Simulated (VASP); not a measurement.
The system is LiPb.

```
Li Pb
1.0
     3.52626    0.00000    0.00000
     0.00000    3.52626    0.00000
     0.00000    0.00000    3.52626
Li Pb
1 1
Cartesian
  0.0000 0.0000 0.0000
  1.7631 1.7631 1.7631
```

The cell comes from a database or a generator and needn't be the stable form of this composition.

| Property | Result |
| --- | --- |
| Program | VASP 6.6.1 |
| Task | relaxation of cell and atoms |
| Functional | PBE |
| Potentials or basis | VASP PAW PBE potentials, release 64 (Li_sv, Pb_d) |
| Cutoff | 600 eV |
| k mesh | 16 × 16 × 16 |
| Occupations | gaussian, width 0.1 eV |
| Spin | no spin polarisation |

At the start: pressure 1.2 GPa; volume 21.92 Å³/atom.

**Question.** Where does the relaxation end?

**Answer.** Over 3 steps the energy falls by 3.1 meV/atom and the volume is 22.70 Å³/atom (+3.5 %); space group Pm-3m (No. 221, to 0.05 Å).

Step by step:
```
step  energy change (eV)  largest force (eV/Å)  pressure (GPa)  volume (Å³)
   1              0.0000                0.0000            1.23        43.85
   2             -0.0056                0.0000            0.40        44.93
   3             -0.0063                0.0000            0.05        45.40
```

Final structure:
```
Li Pb
1.0
     3.56739    0.00000    0.00000
     0.00000    3.56739    0.00000
     0.00000    0.00000    3.56739
Li Pb
1 1
Direct
  0.00000 0.00000 0.00000
  0.50000 0.50000 0.50000
```

Caveat: the cutoff is under 1.25 times the usual one of these potentials, so pressure, stress and relaxed cells hold a basis-set (Pulay) error.

Timing: the PBE cell relaxation behind this (2 atoms in its input) took 2.9 min of wall time on one MPI rank of Intel Xeon Platinum 8559C (Emerald Rapids). Command: `mpirun -np 1 vasp_std > vasp.out`. The host was shared with other jobs, which can slow a run.
